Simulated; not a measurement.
## YB12, one structure, two calculations

Cell: a structure deposited in the COD, its atoms then relaxed with PBE in this cell.

```cif
data_YB12
_symmetry_space_group_name_H-M 'Fm-3m'
_symmetry_Int_Tables_number 225
_cell_length_a 7.5000
_cell_length_b 7.5000
_cell_length_c 7.5000
_cell_angle_alpha 90.000
_cell_angle_beta 90.000
_cell_angle_gamma 90.000
loop_
_atom_site_label
_atom_site_type_symbol
_atom_site_symmetry_multiplicity
_atom_site_Wyckoff_symbol
_atom_site_fract_x
_atom_site_fract_y
_atom_site_fract_z
Y Y 4 a 0.0000 0.0000 0.0000
B B 48 i 0.5000 0.6689 0.6689
```

One atom of each set is listed; the run and its k-mesh use a cell of 13 atoms with edges of 5.30, 5.30, 5.30 Å.

First run. All values are calculated (DFT, PBE, plane waves and PAW, scalar-relativistic, 420 eV cutoff, Γ-centred 8×8×8 k-points, Fermi–Dirac smearing 0.05 eV), not measured.

```tsv
site	V_zz (10²¹ V/m²)	η
B	1.12	0.90
```

Second run. The same atoms and settings, except that the functional is r2SCAN and the cutoff is 500 eV.

Problem. What does the second run give?

Solution. 

```json
{"site": "B", "V_zz": "1.12", "η": "0.91", "change of V_zz": "0.00"}
```

No V_zz moves by more than 0.01. Sites without a gradient aren't listed.

The run finds no gap above 0.1 eV (a metal, or nearly one), so the gradients can move by 10 % or more with the k-mesh.

Time and hardware: of two timed runs behind this (inputs of 13 atoms), the shorter took 34 s of wall time and the longer 41 s, on one thread of Arm Neoverse N1. Launch command: `dft run input.yaml --threads 1 --pin off --max-ram 2560MiB --backend cpu --events-out ev --progress --plain --runs-dir out`. The hosts were shared, and the program was a development build.
